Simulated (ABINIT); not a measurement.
Write the native input for ABINIT 10.8.3 (patched build) that does the following.

```
Task                : single point
Functional          : LDA
Potentials or basis : JTH PAW PBE v2.0
Cutoff              : 626 eV
k mesh              : 10 × 10 × 10
Occupations         : fermi-dirac, width 0.05 eV
Spin                : no spin polarisation
Fine-grid cutoff    : 1224.51 eV
```

Ti2C:

```xyz
3
Lattice="1.5407 0.8895 4.8138 -1.5407 0.8895 4.8138 0.0000 -1.7790 4.8138" Properties=species:S:1:pos:R:3 pbc="T T T"
Ti    0.0000    0.0000   10.8960
Ti    0.0000    0.0000    3.5453
C     0.0000    0.0000    7.2207
```

The cell comes from a database or a generator and needn't be the stable form of this composition.

These files were run (other wordings do the same):

run.abi

```
pp_dirpath "./"
pseudos "Ti.GGA_PBE-JTH.xml, C.GGA_PBE-JTH.xml"

acell 3*1.0 Angstrom
rprim
     1.5406981810     0.8895225095     4.8137698526
    -1.5406981810     0.8895225095     4.8137698526
     0.0000000000    -1.7790450191     4.8137698526
ntypat 2
znucl 22 6
natom 3
typat 1 1 2
xred
     0.7545021700     0.7545021700     0.7545021700
     0.2454978300     0.2454978300     0.2454978300
     0.5000000000     0.5000000000     0.5000000000

ecut 23.0
pawecutdg 45.0

kptopt 1
ngkpt 10 10 10
nshiftk 1
shiftk 0.0 0.0 0.0

ixc 7

nband 18
occopt 3
tsmear 0.05 eV

nstep 100
tolvrs 1.0e-9

iomode 3
prtwf 0
prtden 0
prteig 0
prtebands 0
enunit 2
```

Potentials or basis: JTH PAW PBE v2.0.

Run with:

```sh
$ abinit run.abi > log 2>&1
```

It gave:

```yaml
Pressure: -8.7 GPa
Largest_force: 0.325 eV/Å
Band_gap_on_the_k_mesh: none (metal or under the smearing width)
Valence_electrons_inside_the_program's_atomic_spheres: Ti 10.29; C 2.46
```

Caveat: the PAW data sets were made with another functional, which shifts forces and pressure a little.

Run time: 4.3 min on 1 thread of Arm Neoverse V1, on a shared host, peak memory 0.25 GiB.
